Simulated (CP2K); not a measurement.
# HfO2 (P2_12_12) in CP2K: a series of runs, part 2 of 2

CP2K 2026.2. The steps go on from the part before.

**3. Band structure, LDA**

The input, hfo2_bands.inp:

```
&GLOBAL
  PROJECT hfo2_bands
  RUN_TYPE ENERGY_FORCE
  PRINT_LEVEL LOW
&END GLOBAL
&FORCE_EVAL
  METHOD QS
  STRESS_TENSOR ANALYTICAL
  &DFT
    BASIS_SET_FILE_NAME BASIS_MOLOPT_UZH
    POTENTIAL_FILE_NAME POTENTIAL_UZH
    &MGRID
      CUTOFF 850
      REL_CUTOFF 60
      NGRIDS 5
    &END MGRID
    &QS
      METHOD GPW
      EPS_DEFAULT 1.0E-9
    &END QS
    &KPOINTS
      SCHEME MONKHORST-PACK 4 4 4
      GAMMA_CENTERED T
      SYMMETRY T
      SYMMETRY_BACKEND SPGLIB
    &END KPOINTS
    &SCF
      SCF_GUESS ATOMIC
      EPS_SCF 1.0E-6
      MAX_SCF 100
      ADDED_MOS 42
      CHOLESKY OFF
      EPS_EIGVAL 1.0E-7
      &DIAGONALIZATION ON
        ALGORITHM STANDARD
      &END DIAGONALIZATION
      &MIXING ON
        METHOD BROYDEN_MIXING
        ALPHA 0.4
        BETA 1.5
        NBUFFER 8
      &END MIXING
      &SMEAR ON
        METHOD FERMI_DIRAC
        ELECTRONIC_TEMPERATURE [K] 580.226
      &END SMEAR
    &END SCF
    &XC
      &XC_FUNCTIONAL
        &LDA_X
        &END LDA_X
        &LDA_C_PW
        &END LDA_C_PW
      &END XC_FUNCTIONAL
    &END XC
    &PRINT
      &KPOINTS ON
      &END KPOINTS
      &MULLIKEN ON
      &END MULLIKEN
      &MO ON
        ENERGIES T
        OCCUPATION_NUMBERS T
        &EACH
          QS_SCF 0
        &END EACH
        ADD_LAST NUMERIC
      &END MO
      &BAND_STRUCTURE
        FILE_NAME bands.bs
        ADDED_MOS 2
        &KPOINT_SET
          UNITS B_VECTOR
          NPOINTS 8
          SPECIAL_POINT GAMMA 0.00000000 0.00000000 0.00000000
          SPECIAL_POINT X 0.00000000 0.00000000 0.50000000
          SPECIAL_POINT S 0.50000000 0.00000000 0.50000000
          SPECIAL_POINT Y 0.50000000 0.00000000 0.00000000
          SPECIAL_POINT GAMMA 0.00000000 0.00000000 0.00000000
          SPECIAL_POINT Z 0.00000000 0.50000000 0.00000000
          SPECIAL_POINT U 0.00000000 0.50000000 0.50000000
          SPECIAL_POINT R 0.50000000 0.50000000 0.50000000
          SPECIAL_POINT T 0.50000000 0.50000000 0.00000000
          SPECIAL_POINT Z 0.00000000 0.50000000 0.00000000
        &END KPOINT_SET
        &KPOINT_SET
          UNITS B_VECTOR
          NPOINTS 8
          SPECIAL_POINT Y 0.50000000 0.00000000 0.00000000
          SPECIAL_POINT T 0.50000000 0.50000000 0.00000000
        &END KPOINT_SET
        &KPOINT_SET
          UNITS B_VECTOR
          NPOINTS 8
          SPECIAL_POINT U 0.00000000 0.50000000 0.50000000
          SPECIAL_POINT X 0.00000000 0.00000000 0.50000000
        &END KPOINT_SET
        &KPOINT_SET
          UNITS B_VECTOR
          NPOINTS 8
          SPECIAL_POINT S 0.50000000 0.00000000 0.50000000
          SPECIAL_POINT R 0.50000000 0.50000000 0.50000000
        &END KPOINT_SET
      &END BAND_STRUCTURE
    &END PRINT
  &END DFT
  &SUBSYS
    &CELL
      A 5.0803194000 0.0000000000 0.0000000000
      B 0.0000000000 5.1648674500 0.0000000000
      C 0.0000000000 0.0000000000 4.8908836500
      PERIODIC XYZ
    &END CELL
    &COORD
      SCALED
      Hf  0.2225908200 0.7817995800 0.2720679400
      Hf  0.7225908200 0.7182004200 0.7279320600
      Hf  0.7774091800 0.2182004200 0.2720679400
      Hf  0.2774091800 0.2817995800 0.7279320600
      O   0.1868153200 0.1636487800 0.1045346200
      O   0.6868153200 0.3363512200 0.8954653800
      O   0.8131846800 0.8363512200 0.1045346200
      O   0.3131846800 0.6636487800 0.8954653800
      O   0.0000000000 0.5000000000 0.4890544500
      O   0.5000000000 0.0000000000 0.5109455500
      O   0.0000000000 0.0000000000 0.5756249900
      O   0.5000000000 0.5000000000 0.4243750100
    &END COORD
    &KIND Hf
      BASIS_SET DZVP-MOLOPT-PBE-GTH-q12
      POTENTIAL GTH-PBE-q12
    &END KIND
    &KIND O
      BASIS_SET DZVP-MOLOPT-PBE-GTH-q6
      POTENTIAL GTH-PBE-q6
    &END KIND
    &PRINT
      &ATOMIC_COORDINATES ON
      &END ATOMIC_COORDINATES
      &CELL ON
      &END CELL
    &END PRINT
  &END SUBSYS
  &PRINT
    &FORCES ON
    &END FORCES
    &STRESS_TENSOR ON
    &END STRESS_TENSOR
  &END PRINT
&END FORCE_EVAL
```

Potentials or basis: POTENTIAL_UZH Hf GTH-PBE-q12, O GTH-PBE-q6; DZVP-MOLOPT-PBE-GTH basis.

Launch:

```sh
$ OMP_NUM_THREADS=1 cp2k.psmp -i hfo2_bands.inp -o hfo2_bands.out
```

It converged, with:

- Free energy: -8859.1570 eV
- Pressure: -6.5 GPa
- Largest force: 0.133 eV/Å
- Band gap on the k mesh: 3.70 eV, direct
- Band gap along the path: 3.70 eV, direct
- Mulliken charges: Hf +1.26; O -0.63, -0.64 e

Forces on the atoms (eV/Å):
```
Hf   0.008  0.024 -0.131
Hf   0.008 -0.024  0.131
Hf  -0.008 -0.024 -0.131
Hf  -0.008  0.024  0.131
O   -0.018 -0.051 -0.038
O   -0.018  0.051  0.038
O    0.018  0.051 -0.038
O    0.018 -0.051  0.038
O    0.000  0.000  0.003
O    0.000  0.000 -0.003
O    0.000  0.000 -0.083
O    0.000  0.000  0.083
```

Stress tensor (GPa, compression positive):
```
-6.08  0.00  0.00
 0.00 -6.47  0.00
 0.00  0.00 -6.87
```

Levels at the corners of the path, in eV from the valence-band top:
| point | band 44 | band 45 | band 46 | band 47 | band 48 | band 49 | band 50 | band 51 | band 52 | band 53 |
| --- | --- | --- | --- | --- | --- | --- | --- | --- | --- | --- |
| Γ | -1.26 | -1.13 | -0.29 | -0.15 | -0.15 | 3.95 | 4.57 | 4.95 | 5.46 | 5.55 |
| X | -0.96 | -0.88 | -0.71 | -0.04 | 0.00 | 3.70 | 4.77 | 5.40 | 5.49 | 5.50 |
| S | -1.50 | -0.91 | -0.91 | -0.22 | -0.22 | 4.64 | 4.64 | 5.02 | 5.02 | 5.68 |
| Y | -1.17 | -0.60 | -0.60 | -0.25 | -0.25 | 4.51 | 4.51 | 5.52 | 5.52 | 5.72 |
| Γ | -1.26 | -1.13 | -0.29 | -0.15 | -0.15 | 3.95 | 4.57 | 4.95 | 5.46 | 5.55 |
| Z | -1.03 | -0.63 | -0.63 | -0.22 | -0.22 | 4.48 | 4.48 | 5.38 | 5.38 | 5.64 |
| U | -1.34 | -0.83 | -0.83 | -0.20 | -0.20 | 4.61 | 4.61 | 5.13 | 5.13 | 5.71 |
| R | -1.63 | -1.54 | -1.54 | -0.30 | -0.30 | 4.97 | 4.97 | 5.17 | 5.17 | 5.32 |
| T | -1.48 | -0.93 | -0.93 | -0.43 | -0.43 | 4.92 | 4.92 | 5.63 | 5.63 | 5.66 |
| Z | -1.03 | -0.63 | -0.63 | -0.22 | -0.22 | 4.48 | 4.48 | 5.38 | 5.38 | 5.64 |
| Y | -1.17 | -0.60 | -0.60 | -0.25 | -0.25 | 4.51 | 4.51 | 5.52 | 5.52 | 5.72 |
| T | -1.48 | -0.93 | -0.93 | -0.43 | -0.43 | 4.92 | 4.92 | 5.63 | 5.63 | 5.66 |
| U | -1.34 | -0.83 | -0.83 | -0.20 | -0.20 | 4.61 | 4.61 | 5.13 | 5.13 | 5.71 |
| X | -0.96 | -0.88 | -0.71 | -0.04 | 0.00 | 3.70 | 4.77 | 5.40 | 5.49 | 5.50 |
| S | -1.50 | -0.91 | -0.91 | -0.22 | -0.22 | 4.64 | 4.64 | 5.02 | 5.02 | 5.68 |
| R | -1.63 | -1.54 | -1.54 | -0.30 | -0.30 | 4.97 | 4.97 | 5.17 | 5.17 | 5.32 |

Caveat: Mulliken charges move with the basis; the potentials were made for another functional, which shifts forces and pressure; spin-orbit coupling is left out, which moves the levels of the heavy elements; the basis of atomic orbitals isn't converged, which shifts pressures, moduli and gaps.

**4. Band structure, PBEsol**

Edit hfo2_bands.inp of step 3 so:

```diff
@@ -49,6 +49,6 @@
       &XC_FUNCTIONAL
-        &LDA_X
-        &END LDA_X
-        &LDA_C_PW
-        &END LDA_C_PW
+        &GGA_X_PBE_SOL
+        &END GGA_X_PBE_SOL
+        &GGA_C_PBE_SOL
+        &END GGA_C_PBE_SOL
       &END XC_FUNCTIONAL
```

Launch:

```sh
$ OMP_NUM_THREADS=1 cp2k.psmp -i hfo2_bands.inp -o hfo2_bands.out
```

Results (log left out):

```yaml
Free_energy: -8863.6659 eV
Pressure: -2.5 GPa
Largest_force: 0.153 eV/Å
Band_gap_on_the_k_mesh: 3.77 eV, direct
Band_gap_along_the_path: 3.77 eV, direct
Mulliken_charges: Hf +1.34; O -0.66, -0.67, -0.68 e
```

Forces on the atoms (eV/Å):
```
Hf   0.017  0.003 -0.152
Hf   0.017 -0.003  0.152
Hf  -0.017 -0.003 -0.152
Hf  -0.017  0.003  0.152
O    0.039 -0.002 -0.032
O    0.039  0.002  0.032
O   -0.039  0.002 -0.032
O   -0.039 -0.002  0.032
O    0.000  0.000 -0.004
O    0.000  0.000  0.004
O    0.000  0.000 -0.045
O    0.000  0.000  0.045
```

Stress tensor (GPa, compression positive):
```
-2.08  0.00  0.00
 0.00 -2.44  0.00
 0.00  0.00 -2.92
```

Levels at the corners of the path, in eV from the valence-band top:
| point | band 44 | band 45 | band 46 | band 47 | band 48 | band 49 | band 50 | band 51 | band 52 | band 53 |
| --- | --- | --- | --- | --- | --- | --- | --- | --- | --- | --- |
| Γ | -1.24 | -1.12 | -0.29 | -0.15 | -0.14 | 4.03 | 4.63 | 5.02 | 5.51 | 5.60 |
| X | -0.95 | -0.88 | -0.71 | -0.04 | 0.00 | 3.77 | 4.82 | 5.47 | 5.56 | 5.56 |
| S | -1.49 | -0.91 | -0.91 | -0.22 | -0.22 | 4.71 | 4.71 | 5.09 | 5.09 | 5.73 |
| Y | -1.17 | -0.60 | -0.60 | -0.24 | -0.24 | 4.58 | 4.58 | 5.57 | 5.57 | 5.77 |
| Γ | -1.24 | -1.12 | -0.29 | -0.15 | -0.14 | 4.03 | 4.63 | 5.02 | 5.51 | 5.60 |
| Z | -1.03 | -0.63 | -0.63 | -0.22 | -0.22 | 4.55 | 4.55 | 5.42 | 5.42 | 5.70 |
| U | -1.34 | -0.83 | -0.83 | -0.19 | -0.19 | 4.67 | 4.67 | 5.20 | 5.20 | 5.77 |
| R | -1.62 | -1.54 | -1.54 | -0.29 | -0.29 | 5.04 | 5.04 | 5.23 | 5.23 | 5.38 |
| T | -1.48 | -0.92 | -0.92 | -0.42 | -0.42 | 4.98 | 4.98 | 5.68 | 5.68 | 5.71 |
| Z | -1.03 | -0.63 | -0.63 | -0.22 | -0.22 | 4.55 | 4.55 | 5.42 | 5.42 | 5.70 |
| Y | -1.17 | -0.60 | -0.60 | -0.24 | -0.24 | 4.58 | 4.58 | 5.57 | 5.57 | 5.77 |
| T | -1.48 | -0.92 | -0.92 | -0.42 | -0.42 | 4.98 | 4.98 | 5.68 | 5.68 | 5.71 |
| U | -1.34 | -0.83 | -0.83 | -0.19 | -0.19 | 4.67 | 4.67 | 5.20 | 5.20 | 5.77 |
| X | -0.95 | -0.88 | -0.71 | -0.04 | 0.00 | 3.77 | 4.82 | 5.47 | 5.56 | 5.56 |
| S | -1.49 | -0.91 | -0.91 | -0.22 | -0.22 | 4.71 | 4.71 | 5.09 | 5.09 | 5.73 |
| R | -1.62 | -1.54 | -1.54 | -0.29 | -0.29 | 5.04 | 5.04 | 5.23 | 5.23 | 5.38 |

Caveat: Mulliken charges move with the basis; the potentials were made for another functional, which shifts forces and pressure; spin-orbit coupling is left out, which moves the levels of the heavy elements; the basis of atomic orbitals isn't converged, which shifts pressures, moduli and gaps.

**5. Band structure, WC**

Edit hfo2_bands.inp of step 4 so:

```diff
@@ -49,6 +49,6 @@
       &XC_FUNCTIONAL
-        &GGA_X_PBE_SOL
-        &END GGA_X_PBE_SOL
-        &GGA_C_PBE_SOL
-        &END GGA_C_PBE_SOL
+        &GGA_X_WC
+        &END GGA_X_WC
+        &GGA_C_PBE
+        &END GGA_C_PBE
       &END XC_FUNCTIONAL
```

Launch:

```sh
$ OMP_NUM_THREADS=1 cp2k.psmp -i hfo2_bands.inp -o hfo2_bands.out
```

Results (log left out):

| Item | Value |
| --- | --- |
| Free energy | -8872.6248 eV |
| Pressure | -2.2 GPa |
| Largest force | 0.159 eV/Å |
| Band gap on the k mesh | 3.78 eV, direct |
| Band gap along the path | 3.78 eV, direct |
| Mulliken charges | Hf +1.34; O -0.66, -0.67, -0.68 e |

Forces on the atoms (eV/Å):
```
Hf   0.020 -0.005 -0.158
Hf   0.020  0.005  0.158
Hf  -0.020  0.005 -0.158
Hf  -0.020 -0.005  0.158
O    0.076  0.023 -0.048
O    0.076 -0.023  0.048
O   -0.076 -0.023 -0.048
O   -0.076  0.023  0.048
O    0.000  0.000 -0.007
O    0.000  0.000  0.007
O    0.000  0.000 -0.018
O    0.000  0.000  0.018
```

Stress tensor (GPa, compression positive):
```
-1.83  0.00  0.00
 0.00 -2.17  0.00
 0.00  0.00 -2.65
```

Levels at the corners of the path, in eV from the valence-band top:
```
point  band 46  band 47  band 48  band 49  band 50  band 51
    Γ    -0.29    -0.15    -0.14     4.03     4.63     5.03
    X    -0.71    -0.04     0.00     3.78     4.83     5.47
    S    -0.91    -0.22    -0.22     4.71     4.71     5.09
    Y    -0.60    -0.24    -0.24     4.58     4.58     5.57
    Γ    -0.29    -0.15    -0.14     4.03     4.63     5.03
    Z    -0.63    -0.21    -0.21     4.55     4.55     5.42
    U    -0.83    -0.19    -0.19     4.68     4.68     5.20
    R    -1.53    -0.29    -0.29     5.04     5.04     5.24
    T    -0.92    -0.42    -0.42     4.98     4.98     5.67
    Z    -0.63    -0.21    -0.21     4.55     4.55     5.42
    Y    -0.60    -0.24    -0.24     4.58     4.58     5.57
    T    -0.92    -0.42    -0.42     4.98     4.98     5.67
    U    -0.83    -0.19    -0.19     4.68     4.68     5.20
    X    -0.71    -0.04     0.00     3.78     4.83     5.47
    S    -0.91    -0.22    -0.22     4.71     4.71     5.09
    R    -1.53    -0.29    -0.29     5.04     5.04     5.24
```

Caveat: Mulliken charges move with the basis; the potentials were made for another functional, which shifts forces and pressure; spin-orbit coupling is left out, which moves the levels of the heavy elements; the basis of atomic orbitals isn't converged, which shifts pressures, moduli and gaps.

**6. Band structure, PW91**

Edit hfo2_bands.inp of step 5 so:

```diff
@@ -49,6 +49,6 @@
       &XC_FUNCTIONAL
-        &GGA_X_WC
-        &END GGA_X_WC
-        &GGA_C_PBE
-        &END GGA_C_PBE
+        &GGA_X_PW91
+        &END GGA_X_PW91
+        &GGA_C_PW91
+        &END GGA_C_PW91
       &END XC_FUNCTIONAL
```

Potentials or basis: POTENTIAL_UZH Hf GTH-PBE-q12, O GTH-PBE-q6; DZVP-MOLOPT-PBE-GTH basis.

Launch:

```sh
$ OMP_NUM_THREADS=1 cp2k.psmp -i hfo2_bands.inp -o hfo2_bands.out
```

It converged, with:

```yaml
Free_energy: -8889.6333 eV
Pressure: 3.5 GPa
Largest_force: 0.245 eV/Å
Band_gap_on_the_k_mesh: 3.85 eV, direct
Band_gap_along_the_path: 3.85 eV, direct
Mulliken_charges: Hf +1.46; O -0.72, -0.74, -0.75 e
```

Forces on the atoms (eV/Å):
```
Hf   0.039 -0.032 -0.203
Hf   0.039  0.032  0.203
Hf  -0.039  0.032 -0.203
Hf  -0.039 -0.032  0.203
O    0.169  0.144 -0.103
O    0.169 -0.144  0.103
O   -0.169 -0.144 -0.103
O   -0.169  0.144  0.103
O    0.000  0.000 -0.012
O    0.000  0.000  0.012
O    0.000  0.000  0.015
O    0.000  0.000 -0.015
```

Stress tensor (GPa, compression positive):
```
3.92 0.00 0.00
0.00 3.53 0.00
0.00 0.00 2.95
```

Levels at the corners of the path, in eV from the valence-band top:
```tsv
point	band 46	band 47	band 48	band 49	band 50	band 51
Γ	-0.30	-0.15	-0.14	4.15	4.70	5.09
X	-0.71	-0.04	0.00	3.85	4.90	5.53
S	-0.90	-0.21	-0.21	4.78	4.78	5.15
Y	-0.59	-0.24	-0.24	4.66	4.66	5.61
Γ	-0.30	-0.15	-0.14	4.15	4.70	5.09
Z	-0.63	-0.21	-0.21	4.63	4.63	5.47
U	-0.83	-0.19	-0.19	4.74	4.74	5.26
R	-1.52	-0.28	-0.28	5.11	5.11	5.30
T	-0.91	-0.41	-0.41	5.05	5.05	5.72
Z	-0.63	-0.21	-0.21	4.63	4.63	5.47
Y	-0.59	-0.24	-0.24	4.66	4.66	5.61
T	-0.91	-0.41	-0.41	5.05	5.05	5.72
U	-0.83	-0.19	-0.19	4.74	4.74	5.26
X	-0.71	-0.04	0.00	3.85	4.90	5.53
S	-0.90	-0.21	-0.21	4.78	4.78	5.15
R	-1.52	-0.28	-0.28	5.11	5.11	5.30
```

Caveat: Mulliken charges move with the basis; the potentials were made for another functional, which shifts forces and pressure; spin-orbit coupling is left out, which moves the levels of the heavy elements; the basis of atomic orbitals isn't converged, which shifts pressures, moduli and gaps.

**7. Overview**

```tsv
level	gap on the mesh (eV)	pressure (GPa)	largest force (eV/Å)
PBE	3.86	3.9	0.21
LDA	3.70	-6.5	0.13
PBEsol	3.77	-2.5	0.15
WC	3.78	-2.2	0.16
PW91	3.85	3.5	0.24
```

Alike in all rows: task band structure; potentials or basis POTENTIAL_UZH Hf GTH-PBE-q12, O GTH-PBE-q6; DZVP-MOLOPT-PBE-GTH basis; no spin polarisation; cell as given; k mesh 4 × 4 × 4; smearing fermi-dirac 0.05 eV.

Caveats: spin-orbit coupling is left out, which moves the levels of the heavy elements; the basis of atomic orbitals isn't converged, which shifts pressures, moduli and gaps; the potentials were made for another functional, which shifts forces and pressure (some runs).

Absolute energies hang on the potentials; compare differences alone.
